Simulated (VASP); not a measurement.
# AlN (Fm-3m) in VASP: single point with PBE

Aim: the single point of AlN with PBE.

The COD entry that gives the cell may itself be a prediction, so a difference from it is no test against experiment.

All numbers are computed with VASP 6.6.1; they aren't measurements. Logs are shortened: lines on timing, memory, paths and dates and some standing lists are left out, and cuts for length are marked.

## (1) Starting point

Symmetry: Fm-3m, No. 225, cubic system. The conventional cell has a = 3.938 Å, b = 3.938 Å, c = 3.938 Å, α = 90.00°, β = 90.00°, γ = 90.00°. Al (site symmetry m-3m) has 6 N at 1.97 Å as nearest neighbours. Around N (site symmetry m-3m) lie 6 Al at 1.97 Å.

Measurements of this composition are mostly on another form, of space group No. 186.

## (2) Single point, PBE

Contents of INCAR:

```
SYSTEM = AlN
ALGO = Normal
EDIFF = 1E-6
ENCUT = 520
GGA = PE
ISIF = 2
ISMEAR = -1
LASPH = .True.
LCHARG = .False.
LREAL = .False.
LWAVE = .False.
NBANDS = 11
NELM = 100
PREC = Accurate
SIGMA = 0.02
```

Contents of KPOINTS:

```
k-points
0
Gamma
  12 12 12
  0 0 0
```

Contents of POSCAR:

```
AlN
1.0
    0.0000000000      1.9690000000      1.9690000000
    1.9690000000      0.0000000000      1.9690000000
    1.9690000000      1.9690000000      0.0000000000
Al N
1 1
Direct
    0.0000000000      0.0000000000      0.0000000000
    0.5000000000      0.5000000000      0.5000000000
```

Potentials or basis: VASP PAW PBE potentials, release 64 (Al, N).

Started as:

```sh
$ cat potpaw_PBE.64/Al/POTCAR potpaw_PBE.64/N/POTCAR > POTCAR
$ mpirun -np 1 vasp_std > vasp.out
```

OUTCAR:

```text
SYSTEM = AlN
   EDIFF = 1E-6
   ENCUT = 520
   GGA = PE
   ISIF = 2
   ISMEAR = -1
   LASPH = .True.
   LREAL = .False.
   NELM = 100
   PREC = Accurate

 ion  position               nearest neighbor table
   1  0.000  0.000  0.000-   2 1.97   2 1.97   2 1.97   2 1.97   2 1.97   2 1.97
   2  0.500  0.500  0.500-   1 1.97   1 1.97   1 1.97   1 1.97   1 1.97   1 1.97

  LATTYP: Found a face centered cubic cell.
 ALAT       =     3.9380000000

  Lattice vectors:

 A1 = (   0.0000000000,   1.9690000000,   1.9690000000)
 A2 = (   1.9690000000,   0.0000000000,   1.9690000000)
 A3 = (   1.9690000000,   1.9690000000,   0.0000000000)

Analysis of symmetry for initial positions (statically):
=====================================================================
 Subroutine PRICEL returns:
 Original cell was already a primitive cell.

 Routine SETGRP: Setting up the symmetry group for a
 face centered cubic supercell.

 Subroutine GETGRP returns: Found 48 space group operations
 (whereof 48 operations were pure point group operations)
 out of a pool of 48 trial point group operations.

The static configuration has the point symmetry O_h .

Analysis of symmetry for dynamics (positions and initial velocities):
=====================================================================
 Subroutine PRICEL returns:
 Original cell was already a primitive cell.

 Routine SETGRP: Setting up the symmetry group for a
 face centered cubic supercell.

 Subroutine GETGRP returns: Found 48 space group operations
 (whereof 48 operations were pure point group operations)
 out of a pool of 48 trial point group operations.

The dynamic configuration has the point symmetry O_h .

 Subroutine INISYM returns: Found 48 space group operations
 (whereof 48 operations are pure point group operations),
 and found     1 'primitive' translations

----------------------------------------------------------------------------------------

                                     Primitive cell

  volume of cell :      15.2675

  direct lattice vectors                    reciprocal lattice vectors
     0.000000000  1.969000000  1.969000000    -0.253936008  0.253936008  0.253936008
     1.969000000  0.000000000  1.969000000     0.253936008 -0.253936008  0.253936008
     1.969000000  1.969000000  0.000000000     0.253936008  0.253936008 -0.253936008

  length of vectors
     2.784586504  2.784586504  2.784586504     0.439830068  0.439830068  0.439830068

  position of ions in fractional coordinates (direct lattice)
     0.000000000  0.000000000  0.000000000
     0.500000000  0.500000000  0.500000000

[... 86 lines left out ...]
   PSTRESS=    0.0 pullay stress
   NELECT =       8.0000    total number of electrons
   NUPDOWN=      -1.0000    fix difference up-down
   EMIN   =  10.00;   EMAX   =-10.00  energy-range for DOS
   EFERMI =   0.00;   METHOD = LEGACY
   ISMEAR =    -1;   SIGMA  =   0.02  broadening in eV -4-tet -1-fermi 0-gaus
   EFERMI_NEDOS =   21; number of points for ismear=-14 and -15
   IALGO  =     38    algorithm
   IMIX   =      4    mixing-type and parameters
     AMIX     =   0.40;   BMIX     =  1.00
     AMIX_MAG =   1.60;   BMIX_MAG =  1.00
  volume/ion in A,a.u.               =       7.63        51.51
  Fermi-wavevector in a.u.,A,eV,Ry     =   1.319823  2.494104 23.700443  1.741933
  Thomas-Fermi vector in A             =   2.449694
   LORBIT       =      0    0 simple, 1 ext, 2 COOP (PROOUT), +10 PAW based schemes
   GGA     = PE    functional components
   LHFCALC =     F    Hartree Fock is set to
   AEXX    =    0.0000 exact exchange contribution
   IVDW    =     0    specifies the selected vdW correction
   LEPSILON=     F    determine dielectric tensor
   LRPA    =     F    only Hartree local field effects (RPA)
 non-spin polarized calculation
  energy-cutoff  :      520.00
  volume of cell :       15.27
 maximum number of plane-waves:       424
 NGX is ok and might be reduce to    24
   NGX = 11   NGY = 11   NGZ = 11

 number of electron       8.0000000 magnetization

 Free energy of the ion-electron system (eV)
  ---------------------------------------------------
  ext. energy  EPLUGINS =         0.00000000
  ---------------------------------------------------
  free energy    TOTEN  =       -14.40824193 eV

  energy without entropy =      -14.40824193  energy(sigma->0) =      -14.40824193

 E-fermi :  11.4378     XC(G=0): -12.6612

 val. band max:       11.0244158879   @ k =   0.0000   0.0000   0.0000
 cond. band min:      16.1829430361   @ k =   0.5000   0.5000   0.0000
 fundamental gap:      5.1585271483
 Fermi energy:        11.4378259079

 k-point     1 :       0.0000    0.0000    0.0000
  band No.  band energies     occupation
      1      -7.2694      2.00000
      2      11.0244      2.00000
      3      11.0244      2.00000
      4      11.0244      2.00000
      5      17.8926      0.00000
      6      23.4441      0.00000
      7      23.4441      0.00000
      8      23.4441      0.00000
      9      28.8041      0.00000
     10      29.4036      0.00000
     11      29.4036      0.00000
[... 309 lines left out ...]
 k-point    24 :      -0.4167    0.1667    0.0000
  band No.  band energies     occupation
      1      -3.3924      2.00000
      2       2.8331      2.00000
      3       7.7362      2.00000
      4       9.4427      2.00000
      5      19.0734      0.00000
      6      21.2060      0.00000
      7      23.8538      0.00000
      8      24.7036      0.00000
      9      30.3420      0.00000
     10      31.6764      0.00000
     11      32.1884      0.00000

 [... further k-points ...]

------------------------ aborting loop because EDIFF is reached ----------------------------------------

  FORCE on cell =-STRESS in cart. coord.  units (eV):
  Direction    XX          YY          ZZ          XY          YZ          ZX
  --------------------------------------------------------------------------------------
  -------------------------------------------------------------------------------------
  Total        2.8694095      2.8694095      2.8694095     -0.0000000     -0.0000000      0.0000000
  in kB      301.1174770    301.1174770    301.1174770     -0.0000000     -0.0000000      0.0000000
  external PRESSURE =     301.1174770 kB  Pullay stress =       0.0000000 kB

 VOLUME and BASIS-vectors are now :
 -----------------------------------------------------------------------------
  energy-cutoff  :      520.00
  volume of cell :       15.27
      direct lattice vectors                 reciprocal lattice vectors
     0.000000000  1.969000000  1.969000000    -0.253936008  0.253936008  0.253936008
     1.969000000  0.000000000  1.969000000     0.253936008 -0.253936008  0.253936008
     1.969000000  1.969000000  0.000000000     0.253936008  0.253936008 -0.253936008

 POSITION                                       TOTAL-FORCE (eV/Angst)
 -----------------------------------------------------------------------------------
      0.00000      0.00000      0.00000        -0.000000      0.000000      0.000000
      1.96900      1.96900      1.96900         0.000000     -0.000000     -0.000000
 -----------------------------------------------------------------------------------
    total drift:                               -0.000000     -0.000000      0.000000

  FREE ENERGIE OF THE ION-ELECTRON SYSTEM (eV)
  ---------------------------------------------------
  free  energy   TOTEN  =       -14.4082419265 eV

  energy  without entropy=      -14.4082419265  energy(sigma->0) =      -14.40824193
```

Run time: 4.9 s. Hardware: 1 thread of Intel Xeon 6975P-C (Granite Rapids), shared host; peak memory 0.13 GiB.

What came out:

```yaml
Free_energy: -14.4082 eV
Pressure: 30.1 GPa
Band_gap_on_the_k_mesh: 5.16 eV, indirect (least direct gap 6.87 eV)
```

Levels at points of the mesh, in eV from the valence-band top:
| k point | band 1 | band 2 | band 3 | band 4 | band 5 | band 6 | band 7 | band 8 |
| --- | --- | --- | --- | --- | --- | --- | --- | --- |
| (0.00, 0.00, 0.00) | -18.29 | 0.00 | 0.00 | 0.00 | 6.87 | 12.42 | 12.42 | 12.42 |
| (0.50, 0.00, 0.00) | -14.71 | -8.83 | -1.23 | -1.23 | 6.65 | 11.66 | 11.66 | 14.50 |
| (0.50, 0.50, 0.00) | -13.61 | -7.93 | -3.01 | -3.01 | 5.16 | 5.40 | 15.05 | 18.54 |

Caveat: the pressure on the cell as given is tens of GPa.
